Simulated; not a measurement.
# Calculated with an electronic-structure code: CsAu, relaxation

The command:

```bash
dft run input.yaml --threads 2 --pin off --max-ram 3584MiB --backend cpu --events-out ev --progress --plain --runs-dir out
```

The input file (plane waves):

```yaml
crystal:
  lattice:
    - [4.274586, 0.0, 0.0]
    - [0.0, 4.274586, 0.0]
    - [0.0, 0.0, 4.274586]
  atoms:
    - { symbol: Au, position: [0.0, 0.0, 0.0] }
    - { symbol: Cs, position: [0.5, 0.5, 0.5] }
  symmetry: { tolerance: 0.0003 }
kpoints:
  mp_grid: { grid: [6, 6, 6], shift: [0, 0, 0] }
magnetization:
  spin_polarized: false
scf:
  occupations: { method: fermi_dirac }
  lower_state_search: "off"
hamiltonian:
  pseudopotentials: { kind: paw }
  xc: pbe
basis:
  ecutwfc: 420
  fft_grid_basis: typed
relax:
  max_steps: 40
  cell: { p_target: 0.0 }
  f_tol: 0.03
output:
  forces: true
  stress: true
  eigenvalues: true
  bader: true
  populations: true
  elf: true
  write_potential: true
  volumetric_format: npy
  dos:
    e_range: [-12, 8]
    de: 0.05
    projected: { site_lists: { Au: [Au], Cs: [Cs] } }
  write_density: true
checkpoint:
  read: saved_state
```

Origin of the cell: a database entry, scaled a little.

The smearing width isn't typed, so it takes its default of 0.1 eV.

The saved state is a converged single point of the same cell.

Steps («new basis» is an SCF on plane waves selected anew at the same cell):

```
step  ΔF (meV/atom)  max force component (eV/Å)  P (GPa)  volume (Å³)  SCF iterations   step was
   1            0.0                       0.000     0.83        78.11               4   accepted
   2           -3.6                       0.000     0.54        79.82               6   accepted
   3           -6.5                       0.000     0.06        83.20               6   accepted
   4           -6.5                       0.000     0.01        83.63               6   accepted
   5           -6.7                       0.000     0.00        83.63               6  new basis
```

Step 1, with forces in eV/Å:

```xyz
2
Lattice="4.275 0.000 0.000 0.000 4.275 0.000 0.000 0.000 4.275" Properties=species:S:1:pos:R:3:forces:R:3 pbc="T T T" step=1
Au    0.000    0.000    0.000    0.000    0.000    0.000
Cs    2.137    2.137    2.137    0.000    0.000    0.000
```

Step 2, with forces in eV/Å:

```xyz
2
Lattice="4.306 0.000 0.000 0.000 4.306 0.000 0.000 0.000 4.306" Properties=species:S:1:pos:R:3:forces:R:3 pbc="T T T" step=2
Au    0.000    0.000    0.000    0.000    0.000    0.000
Cs    2.153    2.153    2.153    0.000    0.000    0.000
```

Step 5, with forces in eV/Å:

```xyz
2
Lattice="4.373 0.000 0.000 0.000 4.373 0.000 0.000 0.000 4.373" Properties=species:S:1:pos:R:3:forces:R:3 pbc="T T T" step=5
Au    0.000    0.000    0.000    0.000    0.000    0.000
Cs    2.187    2.187    2.187    0.000    0.000    0.000
```

```
Free energy lowered by  : 6.7 meV/atom
Volume change           : 7.08 %
Final pressure          : 0.00 GPa
Relaxation steps listed : 5
Gap on the mesh         : 1.08 eV
```

Caveats: no spin-orbit coupling, though heavy elements are present; the relaxation held the start's symmetry, so the end may be a saddle point.

It ran for 8.6 s on 2 threads of Arm Neoverse V2 (shared host), peak memory 0.35 GiB, from a saved density.
